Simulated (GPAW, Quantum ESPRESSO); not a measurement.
How the band gap moves from PBEsol to r2SCAN

Computed band gap (eV) at each level. Gaps hold for the cell as given (a database cell, not always the measured one). They are the smaller of the mesh's gap and, where one was run, the band path's. Brackets give the space group and the cell's volume in Å³ per atom. Among the elements in a form other than the usual one at room conditions: Si, Ge. Not every cell is the stable form of its formula. Spin polarisation and spin-orbit coupling are off unless named.

- PBEsol: GPAW (PAW data sets generated for this functional) for Si, GeSi, Ge, SnSeS, MoSeS, WSeS, SnO, Zn2SeS, MgZn2O3, Ba2TiO4, Al2O3, HfPbO3, Mg2ZnO3; Quantum ESPRESSO (GBRV 1.5 PBEsol) for MgO2; cutoffs 600 to 800 eV; k meshes of 50 to 400 points
- r2SCAN: GPAW (GPAW PAW data sets (gpaw-data 1.2.1), made for PBE); cutoffs 600 to 800 eV; k meshes of 27 to 196 points

| crystal | PBEsol | r2SCAN |
| --- | --- | --- |
| Si (P6_3/mmc, 4 atoms; 20.13) | 0.30 | 0.61 |
| GeSi (P6_3mc, 4 atoms; 21.29) | 0.34 | 0.66 |
| Ge (P4_32_12, 12 atoms; 20.45) | 0.47 | 0.78 |
| SnSeS (P3m1, 3 atoms; 25.98) | 0.92 | 1.28 |
| MoSeS (P-3m1, 6 atoms; 20.79) | 1.00 | 1.09 |
| WSeS (P-3m1, 6 atoms; 20.49) | 1.08 | 1.24 |
| SnO (Pmn2_1, 4 atoms; 20.09) | 1.33 | 1.70 |
| Zn2SeS (R3m, 4 atoms; 21.10) | 1.37 | 2.04 |
| MgZn2O3 (P-3m1, 6 atoms; 10.02) | 1.64 | 2.36 |
| Ba2TiO4 (P4/mmm, 7 atoms; 19.91) | 1.90 | 2.32 |
| Al2O3 (P-3m1, 5 atoms; 11.95) | 2.23 | 3.03 |
| HfPbO3 (Pm-3m; 14.35) | 2.30 | 2.87 |
| Mg2ZnO3 (P-3m1, 6 atoms; 9.83) | 2.81 | 3.61 |
| MgO2 (Pa-3; 9.38) | 3.87 | 4.65 |

Task: How do the values move from PBEsol?

Result: r2SCAN lies above PBEsol in 14 of 14 crystals, with a median shift of +0.40 eV (+0.09 eV for MoSeS to +0.80 eV for Al2O3); a straight line gives r2SCAN ≈ 1.18 × PBEsol + 0.20 eV with a scatter of 0.15 eV. The figures use the values as printed. No column holds spin-orbit coupling, which bears on the band edges of GeSi, Ge, SnSeS, MoSeS, WSeS, Zn2SeS, HfPbO3. Columns can differ in programs, potentials, cutoffs, meshes, task and smearing within a row, which adds scatter of its own. Where several set-ups ran one level, the entry is one near their median; a run lay far from it for MgO2.

r2SCAN opens every gap, but the shift does not simply follow the size of the gap: Zn2SeS moves more than Ba2TiO4, although it starts lower. A likely reason for the general opening is r2SCAN's dependence on the kinetic-energy density, which makes its potential orbital-dependent and lets the band gap include part of the derivative discontinuity that a PBEsol gap lacks.

The differences between crystals probably reflect orbital character. In MoSeS and WSeS both band edges carry much metal d character, so they tend to move together and the gap changes little. In Zn2SeS, Al2O3 and the Mg-Zn oxides, anion p states face a conduction edge with strong cation s character, and the two edges can respond more differently. MgO2 does not fit this cation-based picture neatly, since peroxide antibonding states shape both of its edges.

The gap of Al2O3 is far below that of corundum with either functional, which suggests an effect of this more open structure as well as the usual semilocal underestimation. A uniform opening alone does not establish better agreement with experiment.

Wall time: PBEsol band structure in Quantum ESPRESSO (12 atoms), 2.4 min on 2 MPI ranks. The hosts were shared with other jobs. Quantum ESPRESSO was version 7.5.
